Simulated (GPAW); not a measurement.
The system is Zr2CN.

```
CELL_PARAMETERS angstrom
1.64498 0.94973 5.37262
-1.64498 0.94973 5.37262
0.00000 -1.89946 5.37262
ATOMIC_POSITIONS crystal
Zr 0.25093 0.25093 0.25093
Zr 0.74907 0.74907 0.74907
N 0.50000 0.50000 0.50000
C 0.00000 0.00000 0.00000
```

The cell comes from a database or a generator and needn't be the stable form of this composition.

Base run:

* Program: GPAW 26.7.0
* Functional: LDA
* Potentials or basis: the program's PAW data sets (release 1.2.1) made for this functional
* Cutoff: 600 eV
* Basis: pw
* k mesh: 8 × 8 × 8
* Occupations: fermi-dirac, width 0.05 eV
* Spin: no spin polarisation

Its results: pressure -14.9 GPa; largest force 0.092 eV/Å.

Q: The run is repeated on the same cell with these changes: cutoff from 600 eV to 800 eV; k mesh from 8 × 8 × 8 to 6 × 6 × 6. What comes out?

A: Pressure -12.2 GPa; largest force 0.145 eV/Å.

Caveats: some runs use coarse meshes; the cutoff is short for stress and forces, so pressures can be off by a GPa or more (some runs).

Not every run made on this cell is shown here.

Wall time of the runs with 4 atoms in the input: LDA single point, 2.9 min on one thread of Arm Neoverse V2; LDA band structure, 7.4 min on one thread of Arm Neoverse V1. This isn't a like-for-like benchmark. The hosts were shared, so the times are rough.
